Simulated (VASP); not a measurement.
# CsI (Pm-3m) in VASP: reference runs

Reference runs on CsI: the cell as given and a disturbed copy.

Everything below comes from runs of VASP 6.6.1. Logs are shortened: lines on timing, memory, paths and dates and some standing lists are left out, and cuts for length are marked.

## 1. The structure

It takes space group Pm-3m (No. 221, cubic). The conventional cell has a = 4.567 Å, b = 4.567 Å, c = 4.567 Å, α = 90.00°, β = 90.00°, γ = 90.00°. Cs (site symmetry m-3m) is surrounded by 8 I at 3.95 Å. I (site symmetry m-3m) has 8 Cs at 3.95 Å as nearest neighbours.

## 2. Single point, PBE

The input, INCAR:

```
SYSTEM = CsI
PREC = Accurate
ENCUT = 520
EDIFF = 1E-7
ISMEAR = -1
SIGMA = 0.05
LREAL = .False.
LASPH = .True.
NELM = 100
ALGO = Normal
ISIF = 2
LWAVE = .False.
LCHARG = .False.
GGA = PE
NBANDS = 15
```

The input, KPOINTS:

```
Automatic mesh
0
Gamma
  6 6 6
  0 0 0
```

The input, POSCAR:

```
CsI
1.0
    4.5667000000      0.0000000000      0.0000000000
    0.0000000000      4.5667000000      0.0000000000
    0.0000000000      0.0000000000      4.5667000000
Cs I
1 1
Direct
    0.0000000000      0.0000000000      0.0000000000
    0.5000000000      0.5000000000      0.5000000000
```

Potentials or basis: VASP PAW PBE potentials, release 64 (Cs_sv, I).

On the command line:

```
$ cat potpaw_PBE.64/Cs_sv/POTCAR potpaw_PBE.64/I/POTCAR > POTCAR
$ mpirun -np 1 vasp_std > vasp.out
```

OUTCAR:

```text
SYSTEM = CsI
   PREC = Accurate
   ENCUT = 520
   EDIFF = 1E-7
   ISMEAR = -1
   LREAL = .False.
   LASPH = .True.
   NELM = 100
   ISIF = 2
   GGA = PE

 ion  position               nearest neighbor table
   1  0.000  0.000  0.000-
   2  0.500  0.500  0.500-

  LATTYP: Found a simple cubic cell.
 ALAT       =     4.5667000000

  Lattice vectors:

 A1 = (   4.5667000000,   0.0000000000,   0.0000000000)
 A2 = (   0.0000000000,   4.5667000000,   0.0000000000)
 A3 = (   0.0000000000,   0.0000000000,   4.5667000000)

Analysis of symmetry for initial positions (statically):
=====================================================================
 Subroutine PRICEL returns:
 Original cell was already a primitive cell.

 Routine SETGRP: Setting up the symmetry group for a
 simple cubic supercell.

 Subroutine GETGRP returns: Found 48 space group operations
 (whereof 48 operations were pure point group operations)
 out of a pool of 48 trial point group operations.

The static configuration has the point symmetry O_h .

Analysis of symmetry for dynamics (positions and initial velocities):
=====================================================================
 Subroutine PRICEL returns:
 Original cell was already a primitive cell.

 Routine SETGRP: Setting up the symmetry group for a
 simple cubic supercell.

 Subroutine GETGRP returns: Found 48 space group operations
 (whereof 48 operations were pure point group operations)
 out of a pool of 48 trial point group operations.

The dynamic configuration has the point symmetry O_h .

 Subroutine INISYM returns: Found 48 space group operations
 (whereof 48 operations are pure point group operations),
 and found     1 'primitive' translations

----------------------------------------------------------------------------------------

                                     Primitive cell

  volume of cell :      95.2374

  direct lattice vectors                    reciprocal lattice vectors
     4.566700000  0.000000000  0.000000000     0.218976504  0.000000000  0.000000000
     0.000000000  4.566700000  0.000000000     0.000000000  0.218976504  0.000000000
     0.000000000  0.000000000  4.566700000     0.000000000  0.000000000  0.218976504

  length of vectors
     4.566700000  4.566700000  4.566700000     0.218976504  0.218976504  0.218976504
[... 82 lines left out ...]
   ISIF   =      2    stress and relaxation
   ISYM   =      2    0-nonsym 1-usesym 2-fastsym
   POTIM  = 0.5000    time-step for ionic-motion
   TEBEG  =    0.0;   TEEND  =   0.0 temperature during run
   PSTRESS=    0.0 pullay stress
   NELECT =      16.0000    total number of electrons
   NUPDOWN=      -1.0000    fix difference up-down
   EMIN   =  10.00;   EMAX   =-10.00  energy-range for DOS
   EFERMI =   0.00;   METHOD = LEGACY
   ISMEAR =    -1;   SIGMA  =   0.05  broadening in eV -4-tet -1-fermi 0-gaus
   EFERMI_NEDOS =   21; number of points for ismear=-14 and -15
   IALGO  =     38    algorithm
   IMIX   =      4    mixing-type and parameters
     AMIX     =   0.40;   BMIX     =  1.00
     AMIX_MAG =   1.60;   BMIX_MAG =  1.00
  volume/ion in A,a.u.               =      47.62       321.35
  Fermi-wavevector in a.u.,A,eV,Ry     =   0.903328  1.707043 11.102385  0.816002
  Thomas-Fermi vector in A             =   2.026641
   LORBIT       =      0    0 simple, 1 ext, 2 COOP (PROOUT), +10 PAW based schemes
   GGA     = PE    functional components
   LHFCALC =     F    Hartree Fock is set to
   AEXX    =    0.0000 exact exchange contribution
   IVDW    =     0    specifies the selected vdW correction
   LEPSILON=     F    determine dielectric tensor
   LRPA    =     F    only Hartree local field effects (RPA)
 non-spin polarized calculation
  energy-cutoff  :      520.00
  volume of cell :       95.24
 maximum number of plane-waves:      2593
 NGX is ok and might be reduce to    36
   NGX = 17   NGY = 17   NGZ = 17

 number of electron      16.0000003 magnetization

 Free energy of the ion-electron system (eV)
  ---------------------------------------------------
  ext. energy  EPLUGINS =         0.00000000
  ---------------------------------------------------
  free energy    TOTEN  =        -5.42726731 eV

  energy without entropy =       -5.42726731  energy(sigma->0) =       -5.42726731

 E-fermi :   1.9124     XC(G=0):  -7.7685

 val. band max:        0.8133784999   @ k =   0.5000   0.5000   0.0000
 cond. band min:       4.6892341480   @ k =   0.0000   0.0000   0.0000
 fundamental gap:      3.8758556482
 Fermi energy:         1.9124432709

 k-point     1 :       0.0000    0.0000    0.0000
  band No.  band energies     occupation
      1     -19.5771      2.00000
      2      -9.8442      2.00000
      3      -6.2776      2.00000
      4      -6.2776      2.00000
      5      -6.2776      2.00000
      6       0.7246      2.00000
      7       0.7246      2.00000
      8       0.7246      2.00000
      9       4.6892      0.00000
     10       4.9940      0.00000
     11       4.9940      0.00000
     12       8.5743      0.00000
     13       8.5743      0.00000
     14       8.5743      0.00000
[... 329 lines left out ...]
      2      -9.5697      2.00000
      3      -6.5288      2.00000
      4      -6.5288      2.00000
      5      -6.5288      2.00000
      6      -0.4954      2.00000
      7      -0.4954      2.00000
      8      -0.4954      2.00000
      9       7.9881      0.00000
     10       7.9881      0.00000
     11       7.9881      0.00000
     12       8.6733      0.00000
     13       8.6733      0.00000
     14       8.6733      0.00000
     15      10.6057      0.00000

------------------------ aborting loop because EDIFF is reached ----------------------------------------

  FORCE on cell =-STRESS in cart. coord.  units (eV):
  Direction    XX          YY          ZZ          XY          YZ          ZX
  --------------------------------------------------------------------------------------
  -------------------------------------------------------------------------------------
  Total        0.4687378      0.4687378      0.4687378     -0.0000000     -0.0000000      0.0000000
  in kB        7.8855697      7.8855697      7.8855697     -0.0000000     -0.0000000      0.0000000
  external PRESSURE =       7.8855697 kB  Pullay stress =       0.0000000 kB

 VOLUME and BASIS-vectors are now :
 -----------------------------------------------------------------------------
  energy-cutoff  :      520.00
  volume of cell :       95.24
      direct lattice vectors                 reciprocal lattice vectors
     4.566700000  0.000000000  0.000000000     0.218976504  0.000000000  0.000000000
     0.000000000  4.566700000  0.000000000     0.000000000  0.218976504  0.000000000
     0.000000000  0.000000000  4.566700000     0.000000000  0.000000000  0.218976504

 POSITION                                       TOTAL-FORCE (eV/Angst)
 -----------------------------------------------------------------------------------
      0.00000      0.00000      0.00000         0.000000      0.000000      0.000000
      2.28335      2.28335      2.28335         0.000000      0.000000      0.000000
 -----------------------------------------------------------------------------------
    total drift:                               -0.000000      0.000000      0.000000

  FREE ENERGIE OF THE ION-ELECTRON SYSTEM (eV)
  ---------------------------------------------------
  free  energy   TOTEN  =        -5.4272673130 eV

  energy  without entropy=       -5.4272673130  energy(sigma->0) =       -5.42726731
```

OSZICAR:

```text
N       E                     dE             d eps       ncg     rms          rms(c)
DAV:   1     0.862167421250E+02    0.86217E+02   -0.61054E+03   600   0.878E+02
DAV:   2     0.189157000636E+01   -0.84325E+02   -0.77748E+02   838   0.140E+02
DAV:   3    -0.546942573319E+01   -0.73610E+01   -0.73425E+01   789   0.460E+01
DAV:   4    -0.556549960742E+01   -0.96074E-01   -0.96067E-01   760   0.647E+00
DAV:   5    -0.556661196017E+01   -0.11124E-02   -0.11123E-02   817   0.652E-01    0.160E+00
DAV:   6    -0.544768187492E+01    0.11893E+00   -0.94157E-02   747   0.154E+00    0.112E+00
DAV:   7    -0.542352646817E+01    0.24155E-01   -0.98645E-02   768   0.152E+00    0.607E-01
DAV:   8    -0.542746370995E+01   -0.39372E-02   -0.12727E-02   621   0.605E-01    0.116E-01
DAV:   9    -0.542718929198E+01    0.27442E-03   -0.57333E-04   817   0.128E-01    0.536E-02
DAV:  10    -0.542727059096E+01   -0.81299E-04   -0.23652E-04   614   0.840E-02    0.357E-02
DAV:  11    -0.542726632537E+01    0.42656E-05   -0.14360E-05   775   0.176E-02    0.110E-02
DAV:  12    -0.542726727695E+01   -0.95158E-06   -0.37495E-06   663   0.126E-02    0.145E-03
DAV:  13    -0.542726731302E+01   -0.36069E-07   -0.10841E-07   644   0.229E-03
   1 F= -.54272673E+01 E0= -.54272673E+01  d E =-.372486E-10
```

Wall time 15 s (1 thread of Intel Xeon Platinum 8488C (Sapphire Rapids), shared host); peak memory 0.21 GiB.

Results:

- Free energy: -5.4273 eV
- Pressure: 0.8 GPa
- Band gap on the k mesh: 3.88 eV, indirect (least direct gap 3.96 eV)

Levels at points of the mesh, in eV from the valence-band top:
| k point | band 5 | band 6 | band 7 | band 8 | band 9 | band 10 | band 11 | band 12 |
| --- | --- | --- | --- | --- | --- | --- | --- | --- |
| (0.00, 0.00, 0.00) | -7.09 | -0.09 | -0.09 | -0.09 | 3.88 | 4.18 | 4.18 | 7.76 |
| (0.50, 0.00, 0.00) | -7.03 | -1.56 | -0.24 | -0.24 | 5.20 | 6.49 | 6.73 | 6.82 |
| (0.50, 0.50, 0.00) | -6.99 | -0.86 | -0.86 | 0.00 | 4.24 | 4.92 | 6.10 | 6.10 |
| (0.50, 0.50, 0.50) | -7.34 | -1.31 | -1.31 | -1.31 | 7.17 | 7.17 | 7.17 | 7.86 |

Caveat: spin-orbit coupling is left out, which moves the levels of the heavy elements. A k mesh can miss the band edges.

## 3. Single point, PBE (atoms moved at random, drawn with an rms of 0.05 Å)

The input, INCAR:

```
ALGO = Normal
EDIFF = 1E-7
ENCUT = 520
GGA = PE
ISIF = 2
ISMEAR = -1
LASPH = T
LCHARG = F
LREAL = F
LWAVE = F
NBANDS = 15
NELM = 80
PREC = Accurate
SIGMA = 0.05
```

The input, KPOINTS:

```
k-points
0
Gamma
  6 6 6
```

The input, POSCAR:

```
CsI
1.0
    4.5667000000      0.0000000000      0.0000000000
    0.0000000000      4.5667000000      0.0000000000
    0.0000000000      0.0000000000      4.5667000000
Cs I
1 1
Direct
    0.0035900000     -0.0002050000      0.0089120000
    0.5062220000      0.5006860000      0.4903230000
```

Potentials or basis: VASP PAW PBE potentials, release 64 (Cs_sv, I).

On the command line:

```
$ cat potpaw_PBE.64/Cs_sv/POTCAR potpaw_PBE.64/I/POTCAR > POTCAR
$ mpirun -np 1 vasp_std > vasp.out
```

OUTCAR:

```text
EDIFF = 1E-7
   ENCUT = 520
   GGA = PE
   ISIF = 2
   ISMEAR = -1
   LASPH = T
   LREAL = F
   NELM = 80
   PREC = Accurate

 ion  position               nearest neighbor table
   1  0.004  1.000  0.009-
   2  0.506  0.501  0.490-

  LATTYP: Found a simple cubic cell.
 ALAT       =     4.5667000000

  Lattice vectors:

 A1 = (   4.5667000000,   0.0000000000,   0.0000000000)
[... 928 lines left out ...]
     14       8.6287      0.00000
     15       9.9429      0.00000

 [... further k-points ...]

------------------------ aborting loop because EDIFF is reached ----------------------------------------

  FORCE on cell =-STRESS in cart. coord.  units (eV):
  Direction    XX          YY          ZZ          XY          YZ          ZX
  --------------------------------------------------------------------------------------
  -------------------------------------------------------------------------------------
  Total        0.4864009      0.4866071      0.4785129      0.0002166     -0.0014802     -0.0043369
  in kB        8.1827167      8.1861846      8.0500166      0.0036438     -0.0249017     -0.0729603
  external PRESSURE =       8.1396393 kB  Pullay stress =       0.0000000 kB

 VOLUME and BASIS-vectors are now :
 -----------------------------------------------------------------------------
  energy-cutoff  :      520.00
  volume of cell :       95.24
      direct lattice vectors                 reciprocal lattice vectors
     4.566700000  0.000000000  0.000000000     0.218976504  0.000000000  0.000000000
     0.000000000  4.566700000  0.000000000     0.000000000  0.218976504  0.000000000
     0.000000000  0.000000000  4.566700000     0.000000000  0.000000000  0.218976504

 POSITION                                       TOTAL-FORCE (eV/Angst)
 -----------------------------------------------------------------------------------
      0.01639      4.56576      0.04070         0.009672      0.003310     -0.067378
      2.31176      2.28648      2.23916        -0.009672     -0.003310      0.067378
 -----------------------------------------------------------------------------------
    total drift:                               -0.000138     -0.000000      0.000012

  FREE ENERGIE OF THE ION-ELECTRON SYSTEM (eV)
  ---------------------------------------------------
  free  energy   TOTEN  =        -5.4243401847 eV

  energy  without entropy=       -5.4243401846  energy(sigma->0) =       -5.42434018
```

OSZICAR:

```text
N       E                     dE             d eps       ncg     rms          rms(c)
DAV:   1     0.863623074723E+02    0.86362E+02   -0.61719E+03  3360   0.883E+02
DAV:   2     0.178343845543E+01   -0.84579E+02   -0.77644E+02  4781   0.141E+02
DAV:   3    -0.546673732698E+01   -0.72502E+01   -0.72263E+01  4438   0.458E+01
DAV:   4    -0.556285147818E+01   -0.96114E-01   -0.96107E-01  4262   0.646E+00
DAV:   5    -0.556382670466E+01   -0.97523E-03   -0.97522E-03  4623   0.615E-01    0.160E+00
DAV:   6    -0.544470271156E+01    0.11912E+00   -0.94611E-02  4228   0.154E+00    0.112E+00
DAV:   7    -0.542057257098E+01    0.24130E-01   -0.98848E-02  4291   0.152E+00    0.608E-01
DAV:   8    -0.542452346742E+01   -0.39509E-02   -0.12670E-02  3619   0.605E-01    0.114E-01
DAV:   9    -0.542426140858E+01    0.26206E-03   -0.59143E-04  4767   0.130E-01    0.531E-02
DAV:  10    -0.542434306548E+01   -0.81657E-04   -0.22768E-04  3577   0.830E-02    0.354E-02
DAV:  11    -0.542433930077E+01    0.37647E-05   -0.13030E-05  4312   0.171E-02    0.109E-02
DAV:  12    -0.542434014640E+01   -0.84563E-06   -0.37448E-06  3843   0.124E-02    0.242E-03
DAV:  13    -0.542434018466E+01   -0.38260E-07   -0.13071E-07  3860   0.230E-03
   1 F= -.54243402E+01 E0= -.54243402E+01  d E =-.367921E-10
```

stdout:

```text
POSCAR found type information on POSCAR CsI
 POSCAR found :  2 types and       2 ions
 scaLAPACK will be used
 LDA part: xc-table for (Slater+PW92), standard interpolation
 POSCAR, INCAR and KPOINTS ok, starting setup
 FFT: planning ... GRIDC
 FFT: planning ... GRID_SOFT
 FFT: planning ... GRID
 WAVECAR not read
 entering main loop
```

It took 91 s on 1 thread of Intel Xeon Platinum 8488C (Sapphire Rapids), shared host; peak memory 0.3 GiB.

What came out:

* Free energy: -5.4243 eV
* Pressure: 0.8 GPa
* Largest force: 0.068 eV/Å
* Band gap on the k mesh: 3.88 eV, indirect (least direct gap 3.97 eV)

Forces on the atoms (eV/Å):
```
Cs   0.010  0.003 -0.067
I   -0.010 -0.003  0.067
```

Caveat: spin-orbit coupling is left out, which moves the levels of the heavy elements. A k mesh can miss the band edges.
